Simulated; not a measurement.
## LaBi, one cell by several methods

```xyz
2
Lattice="0.0000 3.3316 3.3316 3.3316 0.0000 3.3316 3.3316 3.3316 0.0000" Properties=species:S:1:pos:R:3 pbc="T T T"
La    3.3316    3.3316    3.3316
Bi    0.0000    0.0000    0.0000
```

Atom numbers follow the list: La1, Bi2.

The cell is the one relaxed in the Materials Project (mp-22926), not relaxed further here; entries there can be hypothetical.

No spin–orbit coupling, which matters for the heavy atoms here.

All numbers are computed: DFT, r2SCAN, PAW with the program's default frozen-core files, scalar-relativistic; DFT, r2SCAN, all-electron LAPW, scalar-relativistic.

For PAW: a Γ-centred 11×11×11 k mesh, Fermi–Dirac smearing of 0.08 eV, cutoff 500 eV, no spin polarisation; the PAW files were made with PBE, and the program remakes their frozen cores for this functional. LAPW targets a basis error of 0.5 meV/atom. The runs share mesh, smearing and spin set-up. Plane-wave (PAW) pressures include the program's estimate of the Pulay term.

Stress and pressure are positive in compression.

Levels count from the Fermi level.

PAW results:

```csv
quantity,PAW
pressure (GPa),-0.04
highest filled level at K (eV),-1.214
lowest empty level at K (eV),1.092
highest filled level at Γ (eV),-10.862
lowest empty level at Γ (eV),0.087
highest filled level at U (eV),-1.214
lowest empty level at U (eV),1.092
```

Q: What does full-potential LAPW give for the same quantities?

A: 
```tsv
quantity	LAPW
pressure (GPa)	-0.02
highest filled level at K (eV)	-1.216
lowest empty level at K (eV)	1.095
highest filled level at Γ (eV)	-10.868
lowest empty level at Γ (eV)	0.091
highest filled level at U (eV)	-1.216
lowest empty level at U (eV)	1.095
```

Of two timed runs behind this (inputs of 2 atoms), the shorter took 33 s of wall time and the longer 53 s, on one thread of Arm Neoverse V1. Launch command: `dft run input.yaml --threads 1 --pin off --max-ram 2048MiB --backend cpu --events-out ev --progress --plain --runs-dir out`. The hosts were shared, so the times are rough. The program was a development build.
